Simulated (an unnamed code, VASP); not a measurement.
# Cr in VASP and in the unnamed code

```
CELL_PARAMETERS angstrom
-1.44195 1.44195 1.44195
1.44195 -1.44195 1.44195
1.44195 1.44195 -1.44195
ATOMIC_POSITIONS crystal
Cr 0.00000 0.00000 0.00000
```

Alike in both runs: task single point; functional PBE; k mesh 24 × 24 × 24; occupations gaussian, width 0.15 eV; no spin polarisation.

```csv
,VASP,unnamed code
version,VASP 6.6.1,unnamed code
potentials or method,"VASP PAW PBE potentials, release 64 (Cr_pv)","scalar-relativistic, plane waves, PAW"
plane-wave cutoff (eV),520,420
valence electrons in the cell,12,14
```

```csv
,VASP,unnamed code,unnamed code less VASP
gap on the k mesh at the Fermi level (eV),none,none,-
pressure (GPa),-9.4,-8.9,+0.43
```

A gap of «none» marks a metal or a gap that the smearing closes. With one functional, cell and mesh, what is left measures potentials, basis and numerics. The two sets of potentials don't hold the same shells in valence.

Caveats: the run has no spin polarisation. Spin polarisation is off, so any magnetic state and its effect on volume and gap are missing.

Cost of the runs:

|  | VASP | unnamed code |
| --- | --- | --- |
| wall time | not given | 3.5 s |
| run on | 1 core | 1 thread |
| processor | Intel Xeon 6975P-C (Granite Rapids) | Arm Neoverse V2 |
| launch command | `mpirun -np 1 vasp_std > vasp.out` | `dft run input.yaml --threads 1 --pin off --max-ram 2560MiB --backend cpu --events-out ev --progress --plain --runs-dir out` |

Each run was timed once on a host shared with other jobs, which can slow it. A run may also have computed things that aren't shown. The unnamed code was a development build. These times show the scale of the cost.
